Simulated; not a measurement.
## NaFeO2-type KLuS₂

Level of theory: DFT, PBE, scalar-relativistic, no spin polarisation; plane waves to 420 eV with PAW datasets, 10×10×10 k-mesh, Gaussian smearing of 0.05 eV; PAW files: the program's generated set soft_2.

```xyz
4
Lattice="1.9869 1.1471 7.3498 -1.9869 1.1471 7.3498 0.0000 -2.2943 7.3498" Properties=species:S:1:pos:R:3 pbc="T T T"
K     0.0000    0.0000   11.0247
Lu    0.0000    0.0000    0.0000
S     0.0000    0.0000    5.8897
S     0.0000    0.0000   16.1598
```

The start was a prototype's sites filled with these elements; the Crystallography Open Database holds the compound in this structure.

```yaml
Space_group: R-3m (No. 166)
Volume: 25.13 Å³/atom
f_electrons_orthogonalised_atomic_orbitals: Lu 13.99
Bulk_modulus_Birch–Murnaghan: 45 GPa
Pressure_derivative_B0′: 4.5
```

Problem. What does PBE give for the Bader charges?

Solution. K 0.79; Lu 1.93; S -1.36 e.

Problem. What does PBE give for the band gap?

Solution. 2.35 eV.

Problem. What does PBE give for the formation energy from the elements (0 K, uncorrected)?

Solution. -1.86 eV/atom.

Within 0.6 eV of the edges the projected states are 94 % S 3p at the top of the valence band and 80 % Lu 5d at the bottom of the conduction band. Crossing the gap moves an electron from the anion's filled p shell to the metal's empty orbitals, as in polar semiconductors.

Bader charges against formal ones: K +0.79 (+1), Lu +1.93 (+3), S −1.36 (−2). The cations give up 68 % of the formal charge; Bader charges stay under formal ones because the anions' density reaches into the cations' basins.

**The experiment.** The Crystallography Open Database holds a measured cell of trigonal KLuS2 (space group R-3m) at 301 K (2014, doi:10.1107/S2052520613034574): a, c = 3.949, 21.871 Å, 24.61 Å³/atom.

**Against experiment.** PBE gives 3.974, 22.049 Å and 25.13 Å³/atom, +2.1 % in volume (+0.7 % in length) from the database's cell. PBE usually overestimates volumes by a few per cent. The static lattice also lacks zero-point motion and thermal expansion, roughly 1.1 to 2.8 % in volume at 301 K by Grüneisen's rule, γ·3k_BT/(B0·V0) with γ of 1 to 2.5, so its own overestimate is larger than the figure.

For elements this heavy, spin–orbit coupling would shift levels and gaps; it isn't included here.

Wall-clock times with 4 atoms in the input, where recorded: PBE fixed-volume relaxation (7 runs), 46 to 56 s each; PBE single point, 65 s. They ran on 2 threads of Arm Neoverse V1. Launch command: `dft run input.yaml --threads 2 --pin off --max-ram 2662MiB --backend cpu --events-out ev --progress --plain --runs-dir out`. The times give a sense of scale, and aren't a controlled comparison. The hosts were shared, so the times are rough. The program was a development build.
